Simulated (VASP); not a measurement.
# CaF2 (Fluorite) (Fm-3m) in VASP: single point with LDA

Aim: the single point of CaF2 (Fluorite) with LDA.

Everything below comes from runs of VASP 6.6.1. Logs are shortened: lines on timing, memory, paths and dates and some standing lists are left out, and cuts for length are marked.

### Step 1. Starting point

The structure is cubic, space group Fm-3m (No. 225). Conventional cell: a = 5.462 Å, b = 5.462 Å, c = 5.462 Å, α = 90.00°, β = 90.00°, γ = 90.00°. Around Ca (site symmetry m-3m) lie 8 F at 2.37 Å. Around F (site symmetry -43m) lie 4 Ca at 2.37 Å.

### Step 2. Single point, LDA

Input file INCAR:

```
  ALGO = Normal
  EDIFF = 1E-6
  ENCUT = 520
  GGA = CA
  ISIF = 2
  ISMEAR = 0
  LASPH = T
  LCHARG = F
  LREAL = F
  LUSENCCL = F
  LWAVE = F
  NBANDS = 19
  NELM = 100
  PREC = Accurate
  SIGMA = 0.01
```

Input file KPOINTS:

```
k-points
0
Gamma
  6 6 6
```

Input file POSCAR:

```
CaF2
1.0
   -1.9311086188     -1.1149260809      3.1534871693
    1.9311086188     -1.1149260809      3.1534871693
    0.0000000000      2.2298521618      3.1534871693
Ca F
1 2
Direct
    0.0000000000      0.0000000000      0.0000000000
    0.2500000000      0.2500000000      0.2500000000
    0.7500000000      0.7500000000      0.7500000000
```

Potentials or basis: VASP PAW LDA potentials, release 64 (Ca_sv, F).

The run is started by

```bash
$ cat potpaw_LDA.64/Ca_sv/POTCAR potpaw_LDA.64/F/POTCAR > POTCAR
$ mpirun -np 1 vasp_std > vasp.out
```

OUTCAR:

```text
EDIFF = 1E-6
   ENCUT = 520
   GGA = CA
   ISIF = 2
   ISMEAR = 0
   LASPH = T
   LREAL = F
   NELM = 100
   PREC = Accurate

 ion  position               nearest neighbor table
   1  0.000  0.000  0.000-   2 2.37   3 2.37   3 2.37   3 2.37   2 2.37   2 2.37   3 2.37   2 2.37

   2  0.250  0.250  0.250-   1 2.37   1 2.37   1 2.37   1 2.37
   3  0.750  0.750  0.750-   1 2.37   1 2.37   1 2.37   1 2.37

  LATTYP: Found a face centered cubic cell.
 ALAT       =     5.4619999982

  Lattice vectors:

 A1 = (  -1.9311086188,  -1.1149260809,   3.1534871693)
 A2 = (   1.9311086188,  -1.1149260809,   3.1534871693)
 A3 = (   0.0000000000,   2.2298521618,   3.1534871693)

Analysis of symmetry for initial positions (statically):
=====================================================================
 Subroutine PRICEL returns:
 Original cell was already a primitive cell.

 Routine SETGRP: Setting up the symmetry group for a
 face centered cubic supercell.

 Subroutine GETGRP returns: Found 48 space group operations
 (whereof 48 operations were pure point group operations)
 out of a pool of 48 trial point group operations.

The static configuration has the point symmetry O_h .

Analysis of symmetry for dynamics (positions and initial velocities):
=====================================================================
 Subroutine PRICEL returns:
 Original cell was already a primitive cell.

 Routine SETGRP: Setting up the symmetry group for a
 face centered cubic supercell.

 Subroutine GETGRP returns: Found 48 space group operations
 (whereof 48 operations were pure point group operations)
 out of a pool of 48 trial point group operations.

The dynamic configuration has the point symmetry O_h .

 Subroutine INISYM returns: Found 48 space group operations
 (whereof 48 operations are pure point group operations),
 and found     1 'primitive' translations

----------------------------------------------------------------------------------------

                                     Primitive cell

  volume of cell :      40.7376

  direct lattice vectors                    reciprocal lattice vectors
    -1.931108619 -1.114926081  3.153487169    -0.258918631 -0.149486741  0.105703088
     1.931108619 -1.114926081  3.153487169     0.258918631 -0.149486741  0.105703088
     0.000000000  2.229852162  3.153487169     0.000000000  0.298973483  0.105703088
[... 76 lines left out ...]
   NELM   =    100;   NELMIN=  2; NELMDL= -5     # of ELM steps
   EDIFF  = 0.1E-05   stopping-criterion for ELM
   LREAL  =      F    real-space projection
   EDIFFG = 0.1E-04   stopping-criterion for IOM
   NSW    =      0    number of steps for IOM
   IBRION =     -1    ionic relax: 0-MD 1-quasi-New 2-CG
   NFREE  =      0    steps in history (QN), initial steepest desc. (CG)
   ISIF   =      2    stress and relaxation
   ISYM   =      2    0-nonsym 1-usesym 2-fastsym
   POTIM  = 0.5000    time-step for ionic-motion
   TEBEG  =    0.0;   TEEND  =   0.0 temperature during run
   PSTRESS=    0.0 pullay stress
   NELECT =      24.0000    total number of electrons
   NUPDOWN=      -1.0000    fix difference up-down
   EMIN   =  10.00;   EMAX   =-10.00  energy-range for DOS
   EFERMI =   0.00;   METHOD = LEGACY
   ISMEAR =     0;   SIGMA  =   0.01  broadening in eV -4-tet -1-fermi 0-gaus
   EFERMI_NEDOS =   21; number of points for ismear=-14 and -15
   IALGO  =     38    algorithm
   IMIX   =      4    mixing-type and parameters
     AMIX     =   0.40;   BMIX     =  1.00
     AMIX_MAG =   1.60;   BMIX_MAG =  1.00
  volume/ion in A,a.u.               =      13.58        91.64
  Fermi-wavevector in a.u.,A,eV,Ry     =   1.372398  2.593457 25.626267  1.883477
  Thomas-Fermi vector in A             =   2.498009
   LORBIT       =      0    0 simple, 1 ext, 2 COOP (PROOUT), +10 PAW based schemes
   GGA     = CA    functional components
   LHFCALC =     F    Hartree Fock is set to
   AEXX    =    0.0000 exact exchange contribution
   IVDW    =     0    specifies the selected vdW correction
   LEPSILON=     F    determine dielectric tensor
   LRPA    =     F    only Hartree local field effects (RPA)
 non-spin polarized calculation
 Gauss-broadening in eV      SIGMA  =   0.01
  energy-cutoff  :      520.00
  volume of cell :       40.74
 maximum number of plane-waves:      1113
 NGX is ok and might be reduce to    30
   NGX = 15   NGY = 15   NGZ = 15

 number of electron      23.9999987 magnetization

 Free energy of the ion-electron system (eV)
  ---------------------------------------------------
  ext. energy  EPLUGINS =         0.00000000
  ---------------------------------------------------
  free energy    TOTEN  =       -18.95768909 eV

  energy without entropy =      -18.95768909  energy(sigma->0) =      -18.95768909

 E-fermi :  -1.2671     XC(G=0): -10.3720

 val. band max:       -1.3583492163   @ k =   0.5000   0.5000   0.0000
 cond. band min:       5.5450339034   @ k =   0.0000   0.0000   0.0000
 fundamental gap:      6.9033831197
 Fermi energy:        -1.2670755875

 k-point     1 :       0.0000    0.0000    0.0000
  band No.  band energies     occupation
      1     -36.7920      2.00000
      2     -20.8878      2.00000
      3     -20.0696      2.00000
      4     -18.0334      2.00000
      5     -18.0334      2.00000
      6     -18.0334      2.00000
[... 329 lines left out ...]
      6     -17.4659      2.00000
[... 11 lines left out ...]
     18      12.9062      0.00000
     19      12.9127      0.00000

------------------------ aborting loop because EDIFF is reached ----------------------------------------

  FORCE on cell =-STRESS in cart. coord.  units (eV):
  Direction    XX          YY          ZZ          XY          YZ          ZX
  --------------------------------------------------------------------------------------
  -------------------------------------------------------------------------------------
  Total       -1.5329818     -1.5329818     -1.5329818      0.0000000     -0.0000000      0.0000000
  in kB      -60.2910006    -60.2910006    -60.2910006      0.0000000     -0.0000000      0.0000000
  external PRESSURE =     -60.2910006 kB  Pullay stress =       0.0000000 kB

 VOLUME and BASIS-vectors are now :
 -----------------------------------------------------------------------------
  energy-cutoff  :      520.00
  volume of cell :       40.74
      direct lattice vectors                 reciprocal lattice vectors
    -1.931108619 -1.114926081  3.153487169    -0.258918631 -0.149486741  0.105703088
     1.931108619 -1.114926081  3.153487169     0.258918631 -0.149486741  0.105703088
     0.000000000  2.229852162  3.153487169     0.000000000  0.298973483  0.105703088

 POSITION                                       TOTAL-FORCE (eV/Angst)
 -----------------------------------------------------------------------------------
      0.00000      0.00000      0.00000        -0.000000     -0.000000     -0.000000
      0.00000      0.00000      2.36512         0.000000     -0.000000      0.000000
      0.00000      0.00000      7.09535         0.000000      0.000000     -0.000000
 -----------------------------------------------------------------------------------
    total drift:                                0.000000     -0.000000      0.000000

  FREE ENERGIE OF THE ION-ELECTRON SYSTEM (eV)
  ---------------------------------------------------
  free  energy   TOTEN  =       -18.9576890912 eV

  energy  without entropy=      -18.9576890912  energy(sigma->0) =      -18.95768909
```

OSZICAR:

```text
N       E                     dE             d eps       ncg     rms          rms(c)
DAV:   1     0.213888949196E+03    0.21389E+03   -0.13414E+04   608   0.128E+03
DAV:   2    -0.939142593886E+01   -0.22328E+03   -0.21683E+03   764   0.348E+02
DAV:   3    -0.198994037581E+02   -0.10508E+02   -0.10471E+02   687   0.799E+01
DAV:   4    -0.202371596387E+02   -0.33776E+00   -0.33732E+00   974   0.116E+01
DAV:   5    -0.202396316096E+02   -0.24720E-02   -0.24719E-02   668   0.104E+00    0.772E+00
DAV:   6    -0.190209524010E+02    0.12187E+01   -0.50466E+00   650   0.154E+01    0.305E+00
DAV:   7    -0.189773280029E+02    0.43624E-01   -0.12657E-01   695   0.353E+00    0.170E+00
DAV:   8    -0.189572039605E+02    0.20124E-01   -0.32706E-02   711   0.200E+00    0.202E-01
DAV:   9    -0.189574765564E+02   -0.27260E-03   -0.44545E-03   752   0.504E-01    0.102E-01
DAV:  10    -0.189576915493E+02   -0.21499E-03   -0.72314E-04   689   0.214E-01    0.164E-02
DAV:  11    -0.189576933861E+02   -0.18368E-05   -0.77105E-05   703   0.696E-02    0.152E-02
DAV:  12    -0.189576889370E+02    0.44491E-05   -0.17636E-05   748   0.395E-02    0.176E-03
DAV:  13    -0.189576890912E+02   -0.15420E-06   -0.14467E-06   555   0.116E-02
   1 F= -.18957689E+02 E0= -.18957689E+02  d E =-.517084E-40
```

It took 31 s on 1 × NVIDIA H100 80GB with 1 thread of Intel Xeon Platinum 8481C at 2.70GHz (Sapphire Rapids), shared host; peak memory 1.2 GiB.

Results:

```
Free energy            : -18.9577 eV
Pressure               : -6.0 GPa
Band gap on the k mesh : 6.90 eV, indirect (least direct gap 7.16 eV)
```

A k mesh can miss the band edges. LDA gaps usually lie below the measured ones, often by a third to a half.
